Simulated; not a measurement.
The system is Cs.

```
Cs
1.0
     6.01496    0.00000    0.00000
     3.00748    5.20910    0.00000
     3.00748    1.73637    4.91119
Cs
1
Cartesian
  0.0000 0.0000 0.0000
```

This isn't the form of Cs at room conditions, which is bcc.

The cell isn't the ideal one: volume scaled by 1.25.

| Item | Value |
| --- | --- |
| Program | unnamed code |
| Task | relaxation of cell and atoms |
| Functional | revPBE |
| Dispersion | D3(BJ) |
| Potentials or basis | all-electron LAPW, relativistic spinors |
| Basis error allowed | 0.001 eV/atom |
| k mesh | 5 × 5 × 5 |
| Occupations | methfessel-paxton, width 0.2 eV |
| Spin | spin-orbit coupling, no magnetisation |

At the start: volume 153.88 Å³/atom.

Task: Where does the relaxation end?

Result: Over 6 steps the energy falls by 49.0 meV/atom and the volume is 117.00 Å³/atom (-24.0 %); space group Fm-3m (No. 225, to 0.05 Å).

The path:
```tsv
step	energy change (eV)	largest force (eV/Å)	volume (Å³)
1	0.0000	0.0000	153.88
2	-0.0046	0.0000	151.66
3	-0.0400	0.0000	130.44
4	-0.0477	0.0000	111.31
5	-0.0490	0.0000	117.00
6	-0.0490	0.0000	117.00
```

Final structure:
```cif
data_structure
_symmetry_space_group_name_H-M 'P 1'
_symmetry_Int_Tables_number 1
_cell_length_a 5.4899
_cell_length_b 5.4899
_cell_length_c 5.4899
_cell_angle_alpha 60.000
_cell_angle_beta 60.000
_cell_angle_gamma 60.000
_cell_volume 117.00
loop_
_atom_site_label
_atom_site_type_symbol
_atom_site_fract_x
_atom_site_fract_y
_atom_site_fract_z
_atom_site_occupancy
Cs1 Cs 0.00000 0.00000 0.00000 1
```

Caveat: the k mesh is thin for a metal, which can move the energy by tens of meV per atom; the volume moved by over 15 %.

Cost: the revPBE+D3(BJ) cell relaxation with spin-orbit coupling behind this took 13 s of wall time on one thread of Arm Neoverse V2, with a peak memory of 0.24 GiB. Command: `dft run input.yaml --threads 1 --pin off --max-ram 3072MiB --backend cpu --events-out ev --progress --plain --runs-dir out`. The host was shared, so the time is rough. The program was a development build.
